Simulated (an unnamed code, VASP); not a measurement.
**NiO: VASP beside the unnamed code**

```
CELL_PARAMETERS angstrom
0.00000 2.09131 2.09131
2.09131 0.00000 2.09131
4.18262 4.18262 0.00000
ATOMIC_POSITIONS crystal
Ni 0.00000 0.00000 0.00000
Ni 0.00000 0.00000 0.50000
O 0.50000 0.50000 0.25000
O 0.50000 0.50000 0.75000
```

Alike in both runs: task single point; functional LDA; k mesh 8 × 8 × 8; occupations gaussian, width 0.05 eV; no spin polarisation; Hubbard terms Ni d U = 4.0 eV.

|  | VASP | unnamed code |
| --- | --- | --- |
| version | VASP 6.6.1 | unnamed code |
| potentials or method | VASP PAW LDA potentials, release 64 (Ni, O) | scalar-relativistic, plane waves, PAW |
| plane-wave cutoff (eV) | 520 | 420 |
| valence electrons in the cell | 32 | 48 |

|  | VASP | unnamed code | unnamed code less VASP |
| --- | --- | --- | --- |
| gap on the k mesh at the Fermi level (eV) | none | none | - |
| pressure (GPa) | -26.7 | -20.5 | +6.16 |

The programs project onto different local orbitals, so the same U acts differently. A gap of «none» marks a metal or a gap that the smearing closes. The two sets of potentials don't hold the same shells in valence. The unnamed code warned: «filled_band_counts_differ_across_k_points».

Caveats: the run has no spin polarisation; U without spin polarisation on a metal has little footing. Spin polarisation is off, so any magnetic state and its effect on volume and gap are missing.

Cost of the runs:

- unnamed code: 4 s of wall time on 2 threads of an Arm Neoverse V1, started by `dft run input.yaml --threads 2 --pin off --max-ram 3072MiB --backend cpu --events-out ev --progress --plain --runs-dir out`.

Each time is that of a single run on a host shared with other jobs, which can slow it. A time includes anything else that the run computed. The unnamed code was a development build.
